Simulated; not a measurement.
# BN: F on a N site, part 2 of 4

Aim: put F on a N site into a supercell of BN, relax it, and see where its spin, its levels and any extra charge sit.

DFT PBE, scalar-relativistic, plane waves, PAW. Earlier steps stand in the parts before.

### 4 The neutral defect

File input.yaml:

```yaml
crystal:
  lattice:
    - [-5.004487, -2.889342, 6.745869]
    - [5.004487, -2.889342, 6.745869]
    - [0.0, 5.778684, 6.745869]
  atoms:
    - { symbol: B, position: [1.0041693255, 0.4843688063, 0.5037286714] }
    - { symbol: B, position: [0.2390544993, 0.7606355015, 0.4915423316] }
    - { symbol: B, position: [0.2399695456, 0.5110327279, 0.7422041977] }
    - { symbol: B, position: [0.4918245153, 0.5126851507, 0.4938990955] }
    - { symbol: B, position: [0.7529030897, 0.7323662602, 0.5042993178] }
    - { symbol: B, position: [0.990343221, 1.0137487221, 0.4928478739] }
    - { symbol: B, position: [0.2514038709, 0.2322778889, 0.5017678993] }
    - { symbol: B, position: [0.7535276884, 0.4840146535, 0.7521435742] }
    - { symbol: B, position: [0.9904735851, 0.7621345616, 0.7427950081] }
    - { symbol: B, position: [0.2534302889, 0.9830779036, 0.7528751097] }
    - { symbol: B, position: [0.9937922468, 0.5149608318, 0.9958653505] }
    - { symbol: B, position: [0.253500549, 0.7336806238, 1.0025554431] }
    - { symbol: B, position: [0.2499287565, 0.4818860603, 0.2507288537] }
    - { symbol: B, position: [0.5021485237, 0.9811339321, 0.5010688546] }
    - { symbol: B, position: [0.7472152589, 0.2682441344, 0.4989925861] }
    - { symbol: B, position: [0.5017293193, 0.732406171, 0.7518824192] }
    - { symbol: B, position: [0.7420698934, 1.013150567, 0.7444522309] }
    - { symbol: B, position: [1.0071983089, 0.2363994958, 0.7542321475] }
    - { symbol: B, position: [0.5004792781, 0.4820580208, 1.0014993568] }
    - { symbol: B, position: [0.7421039322, 0.7633940398, 0.9946331506] }
    - { symbol: B, position: [1.0112467166, 0.9891687923, 1.0109095669] }
    - { symbol: B, position: [0.2410965488, 0.2619688448, 0.9933852448] }
    - { symbol: B, position: [0.7456991704, 0.5168925041, 0.2479553065] }
    - { symbol: B, position: [1.00814535, 0.7344818635, 0.255425948] }
    - { symbol: B, position: [0.2403008708, 1.0111101222, 0.2429947648] }
    - { symbol: B, position: [0.490846498, 0.2615456901, 0.7429591276] }
    - { symbol: B, position: [0.4906165144, 1.0118083174, 0.993470642] }
    - { symbol: B, position: [0.7751851565, 0.2558263279, 1.006185256], spin: 0.2 }
    - { symbol: B, position: [0.4903287391, 0.7613200004, 0.2427161747] }
    - { symbol: B, position: [0.8027623964, 0.9797559515, 0.305868108], spin: 0.15 }
    - { symbol: B, position: [0.9979655767, 0.2692497261, 0.2505292283] }
    - { symbol: B, position: [0.471328491, 0.2198966117, 0.2390532198], spin: 0.17 }
    - { symbol: F, position: [0.7361662394, 0.2151489647, 0.1822675117], spin: 0.06 }
    - { symbol: "N", position: [0.9144190178, 0.4356144702, 0.1659952963] }
    - { symbol: "N", position: [0.9173651164, 0.1895574978, 0.4194511484] }
    - { symbol: "N", position: [0.1595709029, 0.1806369373, 0.1620836513] }
    - { symbol: "N", position: [0.4109209122, 0.393783639, 0.1616469088] }
    - { symbol: "N", position: [0.659074101, 0.6798938957, 0.161385544] }
    - { symbol: "N", position: [0.9331119662, 0.9078440844, 0.1794283785] }
    - { symbol: "N", position: [0.4134812384, 0.1436616013, 0.4132094249] }
    - { symbol: "N", position: [0.6620986635, 0.4334944939, 0.414486627] }
    - { symbol: "N", position: [0.9216551479, 0.6514575566, 0.4213815613] }
    - { symbol: "N", position: [0.6597830606, 0.1808079579, 0.6617101982] }
    - { symbol: "N", position: [0.921505148, 0.4017846881, 0.6712169033] }
    - { symbol: "N", position: [0.9289462963, 0.1578437223, 0.9262257939] }
    - { symbol: "N", position: [0.1704391067, 0.6497472396, 0.1687959695] }
    - { symbol: "N", position: [0.4052192555, 0.9260130564, 0.15796365] }
    - { symbol: "N", position: [0.1691984061, 0.3996406295, 0.4188914838] }
    - { symbol: "N", position: [0.4063128978, 0.6772788865, 0.4087899669] }
    - { symbol: "N", position: [0.6736826683, 0.9041288734, 0.4257499251] }
    - { symbol: "N", position: [0.1712213505, 0.151003394, 0.6702326303] }
    - { symbol: "N", position: [0.4069068373, 0.4277680706, 0.6591219509] }
    - { symbol: "N", position: [0.6669254945, 0.6471244045, 0.6675493201] }
    - { symbol: "N", position: [0.9075927601, 0.9291157859, 0.6601935933] }
    - { symbol: "N", position: [0.4058748146, 0.176992271, 0.9081175393] }
    - { symbol: "N", position: [0.6726484597, 0.403757145, 0.9226022682] }
    - { symbol: "N", position: [0.9085889649, 0.6797928457, 0.9108738724] }
    - { symbol: "N", position: [0.1562039275, 0.9275864111, 0.4088145072] }
    - { symbol: "N", position: [0.1559740505, 0.6770865545, 0.6584484117] }
    - { symbol: "N", position: [0.4181505722, 0.8981925729, 0.6678904674] }
    - { symbol: "N", position: [0.1578395631, 0.428824467, 0.910087309] }
    - { symbol: "N", position: [0.4192772106, 0.6491516776, 0.9188679862] }
    - { symbol: "N", position: [0.6581297011, 0.9292835434, 0.9106610724] }
    - { symbol: "N", position: [0.1712503939, 0.9013504737, 0.9207615113] }
magnetization:
  spin_polarized: true
basis:
  ecutwfc: 420
  fft_grid_basis: typed
kpoints:
  mp_grid: { grid: [3, 3, 3] }
hamiltonian:
  xc: pbe
  pseudopotentials: { kind: paw }
scf:
  occupations: { method: gaussian, width: 0.05 }
output:
  forces: true
  stress: false
  eigenvalues: true
  bader: true
  write_density: true
  volumetric_format: npy
  populations: true
```

Command:

```
$ dft run input.yaml --threads 4 --pin off --max-ram 10240MiB --backend cpu --events-out ev --progress --plain --runs-dir out
```

Output:

```text
Warning: RAYON_NUM_THREADS=4 ignored (pool sized by the plan → 4); use --threads N
Engine: dft, aarch64-unknown-linux-gnu
Pseudopotentials: kind: paw
Pseudopotential: B, paw, valence charge 3, recommended cutoff 420 eV (normal), B.paw
Pseudopotential: F, paw, valence charge 7, recommended cutoff 420 eV (normal), F.paw
Pseudopotential: N, paw, valence charge 5, recommended cutoff 420 eV (normal), N.paw
Functional definition: PBE
  parameter kappa = 0.804
  parameter beta = 0.06672455060314922
  exchange = pbe_x(kappa = kappa, mu = beta*pi^2/3)
  correlation = pbe_c(beta = beta)
Crystal: 64 atoms, lattice volume = 585.258 Å³
Basis set: ecut = 420 eV, 11429 PW (Γ), exchange–correlation on 120×120×120 points (8 copies of the dense FFT grid, shifted against one another)
Bands: 194, of which v1, the nominal top of the filled ones, is band 129 counted from 1 (128 counted from 0)
Symmetry: 1 space group operations
Space group: P1 (ITA 1), of the structure as read, at distance tolerance 8.4e-5 Å
Magnetic group: BNS 1.1 (UNI 1), of the structure as read, at distance tolerance 8.4e-5 Å
k-points: 14 of 27 (time reversal used)
Non-local potential: B, projectors of the file, l = 0: 2, l = 1: 2, l = 2: 1
Non-local potential: F, projectors of the file, l = 0: 2, l = 1: 2, l = 2: 1
Non-local potential: N, projectors of the file, l = 0: 2, l = 1: 2, l = 2: 1
PAW form: soft (Blöchl's): semilocal exchange-correlation on the pseudo side does not see the compensation charge
PAW one-centre angular grid: B, 110 points (default); XC on 64 Gauss nodes
PAW one-centre angular grid: F, 110 points (default); XC on 64 Gauss nodes
PAW one-centre angular grid: N, 110 points (default); XC on 64 Gauss nodes
Starting moments: Σ|m| = 0.58 μB on 4 of 64 sites
Initial wavefunctions: pseudopotential atomic-orbital guess
Functional: x = pbe(κ = 0.804, μ = 0.2195149727645171), c = pbe(β = 0.06672455060314922)
SCF iter   1: F=—  HF=-17828.696457 eV  |F-HF|=—  |Δ(HF+E_count)|=         —  Δρ=8.72e-2 (↑8.72e-2 ↓8.63e-2)  dr2=2.05e2  dr2_m=1.76e-2  M=0.161 μB ∫|m|=0.214 μB  β_m=0.30  ethr=3.10e-3  ⟨swp⟩=7.0  Hψ=24537  notcnv=0  defer=401
preconditioner: auto → Kerker (q_TF=auto, 2.380 Å⁻¹)  [metal: Δε(μ)=0.007 eV  Ē_g=16.766 eV  σ=0.050 eV  W_gap=0.08  n_scr=142 (ndim 8)  ℏωp=24.7 eV  f_vac=0.000  D(μ)=7.79/eV (n_scr^D=32)]
spin=Collinear: Kerker preconditioning applied to the charge; magnetization (m = ρ↑ − ρ↓) channel mixes plain (no charge-response kernel on spin).
SCF iter   2: F=—  HF=-17795.212640 eV  |F-HF|=—  |Δ(HF+E_count)|=    3.35e1  Δρ=4.76e-2 (↑4.76e-2 ↓4.75e-2)  dr2=6.62e1  dr2_m=9.95e-3  M=0.036 μB ∫|m|=0.170 μB  β_m=0.30  ethr=3.10e-3  ⟨swp⟩=3.2  Hψ=10872  notcnv=0  defer=1588
SCF iter   3: F=—  HF=-17780.056833 eV  |F-HF|=—  |Δ(HF+E_count)|=    1.52e1  Δρ=2.62e-2 (↑2.60e-2 ↓2.62e-2)  dr2=2.44e1  dr2_m=1.00e-2  M=0.381 μB ∫|m|=0.399 μB  β_m=0.30  ethr=3.10e-3  ⟨swp⟩=2.9  Hψ=9876  notcnv=0  defer=1602
[... 8 lines left out ...]
spin-set hold released at iteration 10 (site moments contracting): the magnetisation degrees of freedom join the quasi-Newton model from the next iteration; the mixer history was flushed
[... 2 lines left out ...]
spin=Collinear: Resta preconditioning applied to the charge; magnetization (m = ρ↑ − ρ↓) channel mixes plain (no charge-response kernel on spin).
[... 4 lines left out ...]
SCF iter  16: F=—  HF=-17772.664671 eV  |F-HF|=—  |Δ(HF+E_count)|=   2.42e-6  Δρ=8.01e-6 (↑7.45e-6 ↓8.01e-6)  dr2=1.18e-6  dr2_m=2.18e-8  M=2.000 μB ∫|m|=2.089 μB  β_m=0.79  ethr=1.91e-9  ⟨swp⟩=2.0  Hψ=7401  notcnv=0  defer=1636
SCF iter  17: F=—  HF=-17772.664671 eV  |F-HF|=—  |Δ(HF+E_count)|=   2.13e-7  Δρ=1.68e-6 (↑1.68e-6 ↓1.31e-6)  dr2=5.00e-8  dr2_m=3.55e-9  M=2.000 μB ∫|m|=2.089 μB  β_m=0.85  ethr=3.88e-11  ⟨swp⟩=18.4  Hψ=45587  notcnv=0
SCF iter  18: F=-17772.664671 eV  HF=-17772.664671 eV  |F-HF|=6.91e-9  |Δ(HF+E_count)|=   7.06e-8  Δρ=4.93e-7 (↑4.93e-7 ↓4.73e-7)  dr2=6.51e-9  dr2_m=1.50e-10  M=2.000 μB ∫|m|=2.089 μB  ethr=1.94e-11  ⟨swp⟩=4.0  Hψ=13933  notcnv=0
[... 115 lines left out ...]
    19      B      2.6056     0.0017
    20      B      2.6176     0.0556
    21      B      2.6132     0.0010
    22      B      2.6111     0.0009
    23      B      2.5949     0.0184
    24      B      2.6128     0.0008
    25      B      2.6117     0.0020
    26      B      2.6106     0.0079
    27      B      2.4565     0.0548
    28      B      2.6072     0.0040
    29      B      2.6952     0.6504
    30      B      2.6154     0.0038
    31      B      2.7591     0.7968
    32      F      7.1802     0.0544
    33      N      5.3378    -0.0001
    34      N      5.3318     0.0342
    35      N      5.3375     0.0037
    36      N      5.3325     0.0008
    37      N      5.3372     0.0024
    38      N      5.3386     0.0002
    39      N      5.3308    -0.0037
    40      N      5.3369     0.0003
    41      N      5.3389     0.0012
    42      N      5.3381     0.0022
    43      N      5.3347     0.0001
    44      N      5.3455    -0.0043
    45      N      5.3302    -0.0021
    46      N      5.3328     0.0103
    47      N      5.3348     0.0006
    48      N      5.3376     0.0009
    49      N      5.3364     0.0050
    50      N      5.3334     0.0010
    51      N      5.3383     0.0004
    52      N      5.3314    -0.0029
    53      N      5.3353     0.0046
    54      N      5.3355     0.0062
    55      N      5.3443    -0.0009
    56      N      5.3379     0.0002
    57      N      5.3341     0.0041
    58      N      5.3377     0.0007
    59      N      5.3329    -0.0036
    60      N      5.3373     0.0004
    61      N      5.3316    -0.0024
    62      N      5.3371     0.0034
    63      N      5.3319    -0.0019
  spilling = 0.007354 (of n_electrons = 258.000000)
--- Bader charges: 64 sites ---
  site symbol  charge [e]  shift [e]    m [muB]
     0      B      2.2221     0.0005     0.0012
     1      B      2.2181     0.0005     0.0010
     2      B      2.2181     0.0005     0.0006
     3      B      2.2190     0.0005     0.0004
     4      B      2.2116     0.0005     0.0076
     5      B      2.2021     0.0005     0.0136
     6      B      2.2174     0.0005     0.0072
     7      B      2.2196     0.0005     0.0019
     8      B      2.2179     0.0005     0.0010
     9      B      2.2197     0.0005     0.0042
    10      B      2.2166     0.0005     0.0005
    11      B      2.2187     0.0005     0.0056
    12      B      2.2186     0.0005     0.0078
    13      B      2.2097     0.0005     0.0271
    14      B      2.2194     0.0005     0.0013
    15      B      2.2181     0.0005     0.0060
    16      B      2.2188     0.0005     0.0007
    17      B      2.2219     0.0005     0.0010
    18      B      2.2219     0.0005     0.0095
    19      B      2.2191     0.0005     0.0005
    20      B      2.2078     0.0005     0.0223
    21      B      2.2188     0.0005     0.0005
    22      B      2.2183     0.0005     0.0003
    23      B      2.2162     0.0005     0.0061
    24      B      2.2190     0.0005     0.0007
    25      B      2.2172     0.0005     0.0008
    26      B      2.2181     0.0005     0.0037
    27      B      2.2680     0.0006     0.0178
    28      B      2.2185     0.0005     0.0015
    29      B      1.6809     0.0003     0.4922
    30      B      2.2179     0.0005     0.0026
    31      B      1.5830     0.0006     0.6280
    32      F     -0.8558     0.0002     0.1203
    33      N     -2.2186     0.0005     0.0034
    34      N     -2.2294     0.0005     0.0627
    35      N     -2.2202     0.0005     0.0058
    36      N     -2.2413     0.0006     0.0779
    37      N     -2.2205     0.0005     0.0044
    38      N     -2.2456     0.0006     0.0764
    39      N     -2.2376     0.0006     0.0804
    40      N     -2.2174     0.0005     0.0022
    41      N     -2.2228     0.0005     0.0053
    42      N     -2.2192     0.0005     0.0035
    43      N     -2.2219     0.0005     0.0023
    44      N     -2.2304     0.0005     0.0126
    45      N     -2.2236     0.0005     0.0083
    46      N     -2.2244     0.0005     0.0251
    47      N     -2.2218     0.0005     0.0042
    48      N     -2.2221     0.0005     0.0048
    49      N     -2.2424     0.0006     0.0954
    50      N     -2.2205     0.0005     0.0061
    51      N     -2.2218     0.0005     0.0020
    52      N     -2.2212     0.0005     0.0056
    53      N     -2.2244     0.0005     0.0147
    54      N     -2.2245     0.0005     0.0162
    55      N     -2.2340     0.0005     0.0212
    56      N     -2.2218     0.0005     0.0030
    57      N     -2.2238     0.0005     0.0131
    58      N     -2.2213     0.0005     0.0020
    59      N     -2.2198     0.0005     0.0134
    60      N     -2.2218     0.0005     0.0017
    61      N     -2.2201     0.0005     0.0080
    62      N     -2.2225     0.0005     0.0093
    63      N     -2.2193     0.0005     0.0133
  estimated error of the sums over rays = 5.4e-4 e
```

It took 14 min on 4 threads of Arm Neoverse N1, shared host; peak memory 3.8 GiB.

Spin density, up less down.

Spin density, up less down in a lattice plane of the grid's cell (edges 8.88 and 8.88 Å, at 0.166 of the third edge), which holds F and N.

Ten even steps from '0' (-10.72 × 10⁻³ e/Å³) to '9' (399.63 × 10⁻³ e/Å³):
```
000000000000000000000000
000000000000000000000000
000000000000000000000000
000000000000000000000000
000000000000000000000000
000000000000000000000000
000000000000000000000000
000000000000000000000000
000000000000000000000000
000000000000000000000000
000000000100000000000000
000000000000000000000000
000000000011000000000000
000000000000000000000000
000000000013541001100000
000000000025994104410000
000000000013564200100000
000000000001222100000000
000000000000011000000000
000000000000000000000000
```
Columns run along the first of these edges and rows up along the second, over one cell in 24 and 20 even steps from the bottom left corner. Atoms in the plane (fractional): F at (0.74, 0.22), N at (0.91, 0.44), N at (0.16, 0.18), N at (0.41, 0.39), N at (0.66, 0.68), N at (0.93, 0.91), N at (0.17, 0.65), N at (0.41, 0.93).

*How large is the moment, and where does it sit?*

The supercell carries 2.0 μB.
The unpaired spin is localised: about 80 % lies on the atoms within 3.2 Å of the site, which are 20 % of all atoms; mostly on one B atom 1.6 Å from the site (25 %), one B atom 2.0 Å from the site (20 %), one F atom 0.9 Å from the site (10 %) and two N atoms 2.6 Å from the site (10 % together).

Density of the defect cell less that of the perfect one in a lattice plane of the grid's cell (edges 8.88 and 8.88 Å, at 0.166 of the third edge), which holds F and N.

Values in e/Å³, 12 rows by 12 columns:
```
 0.78  0.05  0.00  0.02  0.38 -0.03 -0.27 -0.02 -0.01 -0.08 -0.59 -0.15
 0.25  0.02 -0.02  0.00  0.02 -0.01 -0.15  0.01  0.01 -0.01 -0.05 -0.21
-0.02 -0.28 -0.38 -0.04  0.00  0.01  0.05  0.38  0.31  0.01  0.00 -0.01
 0.01  0.05  0.03 -0.09  0.00  0.00  0.01  0.08  0.04 -0.13  0.00  0.00
 0.01  0.05  0.58  0.22 -0.04 -0.03 -0.01 -0.02 -0.25 -0.16  0.06  0.04
 0.08  0.01  0.04  0.09 -0.31 -0.52 -0.07 -0.01 -0.02 -0.04  0.35  0.78
 0.12  0.01  0.01  0.06  0.58 -0.33 -0.41 -0.02  0.00 -0.02 -0.25 -0.09
-0.17  0.05  0.02  0.02  0.20  1.39 -0.08 -0.08  0.17  0.14 -0.04 -0.43
-0.06  0.36  0.37  0.02  0.03  0.26  0.27 -0.79  0.69  7.15  0.25 -0.03
-0.02 -0.01  0.04 -0.12  0.00  0.08  0.27 -0.88 -3.36  3.20  0.58  0.02
 0.00 -0.02 -0.23 -0.16  0.01  0.02  0.05 -0.07 -1.08 -0.86 -0.02  0.01
 0.07  0.01  0.00  0.07  0.37  0.04 -0.02  0.00 -0.09 -0.33 -0.55 -0.02
```
Columns run along the first of these edges and rows up along the second, over one cell in 12 and 12 even steps from the bottom left corner. Atoms in the plane (fractional): F at (0.74, 0.22), N at (0.91, 0.44), N at (0.16, 0.18), N at (0.41, 0.39), N at (0.66, 0.68), N at (0.93, 0.91), N at (0.17, 0.65), N at (0.41, 0.93).

(Continued in part 3 of 4.)
